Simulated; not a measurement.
**MnS: the effect of Hubbard term**

The system is MnS.

```
Mn S
1.0
     0.00000    2.47346    2.47346
     2.47346    0.00000    2.47346
     2.47346    2.47346    0.00000
Mn S
1 1
Direct
  0.00000 0.00000 0.00000
  0.75000 0.75000 0.75000
```

The cell is a database's computed one.

Alike in all runs:

* Program: an electronic-structure code
* Task: band structure
* Functional: r2SCAN
* Potentials or basis: built-in PAW
* Cutoff: 500 eV (not typed: the program's choice for these potentials)
* k mesh: 9 × 9 × 9
* Occupations: fermi-dirac, width 0.05 eV
* Spin: collinear spin, ferromagnetic start
* Starting moments: [4.0, 0.0] μB
* Path: [["G", "X", "W", "K", "G", "L", "U", "W", "L", "K"], ["U", "X"]]
* Points for each segment of the path: 14
* Hubbard projectors: ortho-atomic (the default)
* Double counting: fll (the default)

```csv
Hubbard term,pressure (GPa),moment (μB)
none,33.4,3.69
Mn d U = 1 eV,43.8,4.19
Mn d U = 2 eV,49.8,4.39
Mn d U = 3 eV,57.8,4.67
Mn d U = 4 eV,?,?
Mn d U = 5 eV,68.2,4.92
Mn d U = 6 eV,71.3,4.98
Mn d U = 8 eV,75.3,5.00
```

Problem. What does the run with Hubbard term Mn d U = 4 eV give?

Solution. Pressure 64.9 GPa; moment 4.87 μB.

Worked out: A parabola through the other rows of the pressure, of slope 5.19 GPa per eV there, gives 63.3 GPa, against the run's 64.9. A parabola through the other rows of the moment, of slope 0.153 μB per eV there, gives 4.82 μB, against the run's 4.87.

Caveats: the magnetic or orbital state may not be the lowest; the pressure on the cell as given is tens of GPa; a cell with one magnetic atom can't hold antiferromagnetic order, which such compounds often take; the PAW data sets come from PBE, with cores solved anew for the run's functional, which leaves a small shift of forces and pressure.

Wall-clock times with 2 atoms in the input: r2SCAN+U band structure (7 runs), 5.5 to 14 s each; r2SCAN band structure, 6 s. They ran on 2 threads of AMD EPYC 9R45 (Zen 5). Launch command: `dft run input.yaml --threads 2 --pin off --max-ram 5632MiB --backend cpu --events-out ev --progress --plain --runs-dir out`. Each time covers all that its run computed. The hosts were shared, so the times are rough. The program was a development build.
